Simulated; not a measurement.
Input and command of a calculation (plane waves; scalar-relativistic PAW potentials unless the input names others):

```yaml
crystal:
  lattice:
    - [5.1423512025, 0.0, 0.0001215039]
    - [0.0, 3.1649848011, 0.0]
    - [-0.0035856884, 0.0, 5.478494138]
  atoms:
    - { symbol: Al, position: [0.0006034235, 0.5, 0.6673576246] }
    - { symbol: Ga, position: [0.4991167026, 0.5, 0.3349195796] }
    - { symbol: Ga, position: [0.499027384, 0.0, 0.8315570006] }
    - { symbol: Ga, position: [0.9998617813, 0.0, 0.1661805284] }
    - { symbol: "N", position: [0.1275807359, 0.5, 0.3347972504] }
    - { symbol: "N", position: [0.125557962, 0.0, 0.8210758946] }
    - { symbol: "N", position: [0.6283556215, 0.0, 0.1609161222] }
    - { symbol: "N", position: [0.6391443284, 0.5, 0.6619963408] }
basis:
  ecutwfc: "50 eV"
kpoints:
  mp_grid: { grid: [6, 8, 6] }
hamiltonian:
  xc: pbesol
scf:
  occupations: { method: gaussian, width: 0.05 }
  max_iter: 75
output:
  forces: true
  eigenvalues: true
  stress: true
```

```bash
dft run input.yaml --threads 2 --pin off --max-ram 5120MiB --backend cpu --events-out ev --progress --plain --runs-dir out
```

Abridged log:
```
Basis set: ecut = 50 eV, 69 PW (Γ), exchange–correlation on 24×16×30 points (8 copies of the dense FFT grid, shifted against one another)
Bands: 39, of which v1, the nominal top of the filled ones, is band 31 counted from 1 (30 counted from 0)
Symmetry: 2 space group operations
k-points: 100 of 288 (time reversal used)
SCF iter   1: F=—  HF=-12431.725042 eV  |F-HF|=—  |Δ(HF+E_count)|=         —  Δρ=1.95e0  dr2=2.22e3  ethr=1.77e-3  ⟨swp⟩=1.0  Hψ=7132  notcnv=0
SCF iter   2: F=—  HF=-11005.280988 eV  |F-HF|=—  |Δ(HF+E_count)|=    1.43e3  Δρ=1.79e-1  dr2=5.21e1  ethr=1.77e-3  ⟨swp⟩=7.0  Hψ=22211  notcnv=0  defer=199
SCF iter   3: F=—  HF=-10987.860119 eV  |F-HF|=—  |Δ(HF+E_count)|=    1.74e1  Δρ=4.57e-2  dr2=4.55e0  ethr=1.77e-3  ⟨swp⟩=5.3  Hψ=10713  notcnv=0  defer=200
SCF iter   4: F=—  HF=-10986.445747 eV  |F-HF|=—  |Δ(HF+E_count)|=    1.41e0  Δρ=1.69e-2  dr2=7.19e-1  ethr=1.77e-3  ⟨swp⟩=4.5  Hψ=8706  notcnv=0  defer=192
SCF iter   5: F=—  HF=-10986.222727 eV  |F-HF|=—  |Δ(HF+E_count)|=   2.23e-1  Δρ=5.19e-3  dr2=6.01e-2  ethr=1.16e-3  ⟨swp⟩=3.8  Hψ=6877  notcnv=0  defer=194
SCF iter   6: F=—  HF=-10986.204916 eV  |F-HF|=—  |Δ(HF+E_count)|=   1.78e-2  Δρ=1.44e-3  dr2=5.25e-3  ethr=9.69e-5  ⟨swp⟩=2.7  Hψ=5600  notcnv=0  defer=197
SCF iter   7: F=—  HF=-10986.203029 eV  |F-HF|=—  |Δ(HF+E_count)|=   1.89e-3  Δρ=3.79e-4  dr2=1.96e-4  ethr=8.47e-6  ⟨swp⟩=2.2  Hψ=5092  notcnv=0  defer=195
SCF iter   8: F=—  HF=-10986.202965 eV  |F-HF|=—  |Δ(HF+E_count)|=   6.38e-5  Δρ=7.79e-5  dr2=1.30e-5  ethr=3.17e-7  ⟨swp⟩=2.2  Hψ=6096  notcnv=0  defer=195
SCF iter   9: F=—  HF=-10986.588409 eV  |F-HF|=—  |Δ(HF+E_count)|=   3.85e-1  Δρ=1.41e-4  dr2=1.68e-5  ethr=2.09e-8  ⟨swp⟩=3.1  Hψ=9158  notcnv=0  defer=195
SCF iter  10: F=—  HF=-10986.588406 eV  |F-HF|=—  |Δ(HF+E_count)|=   2.67e-6  Δρ=9.25e-5  dr2=7.23e-6  ethr=2.09e-8  ⟨swp⟩=1.0  Hψ=3715  notcnv=0  defer=195
SCF iter  11: F=-10986.588405 eV  HF=-10986.588405 eV  |F-HF|=3.71e-8  |Δ(HF+E_count)|=   1.92e-6  Δρ=5.47e-6  dr2=5.28e-8  ethr=1.61e-10  ⟨swp⟩=12.3  Hψ=22394  notcnv=0
SCF 1 converged in 11 iterations: F = -10986.588405 eV  dr2 = 5.28e-8
SCF converged after 11 iterations
Free energy (F): -10986.588405 eV
Harris-Foulkes:  -10986.588405 eV  (|F-HF|=3.71e-8)
Internal energy: -10986.586137 eV  (E = F + TS)
E sigma→0 (E₀):  -10986.587271 eV
Entropy (-TS):   -0.002268 eV (-0.283 meV/atom)
Fermi energy:    14.824396 eV
--- Forces (eV/Å), atoms counted from 1 ---
  atom   1  Al     2.61242140     0.00000000     0.26872634
  atom   2  Ga     3.09822608     0.00000000    -6.57078586
  atom   3  Ga     2.36064376     0.00000000     1.06854090
  atom   4  Ga     3.72544344     0.00000000    -5.35363669
  atom   5  N      5.18636695     0.00000000   -17.46821467
  atom   6  N     11.34257092     0.00000000    22.86634845
  atom   7  N     -4.33798026     0.00000000     3.44586712
  atom   8  N    -23.98064879     0.00000000     1.75863869
--- Stress (GPa, compression-positive) ---
     -432.015405       0.000000      14.118503
        0.000000    -511.020168       0.000000
       14.118495       0.000000    -502.142367
  P = ⅓ Tr σ = -481.7260 GPa (-4817.260 kbar)
```

Task: What is wrong with this input?

Result: The fault is a cutoff far too low (basis.ecutwfc: 420 → "50 eV", the first being the value of the sound run). Setting it back cures it. The log, from which this was withheld above, says: «Warning: basis.ecutwfc = 50 eV is below the records' recommended 420 eV, and the density's cutoff is lower with it unless basis.ecutrho_ratio is high enough to keep the records' density cutoff: compare with a run at a higher cutoff» The run converged all the same, with an energy at zero smearing 286.0 eV/atom above the reference's, pressure -481.73 GPa, largest force 25.525 eV/Å, no gap on the mesh, so convergence alone doesn't show that an input is right. A reference run from the same start on usual settings converged with pressure 0.23 GPa, largest force 0.714 eV/Å, gap on the mesh 2.29 eV.

The run took 6.8 s on 2 threads of Intel(R) Xeon(R) Processor @ 2.50GHz (Skylake/Cascade Lake) (shared host), peak memory 0.34 GiB.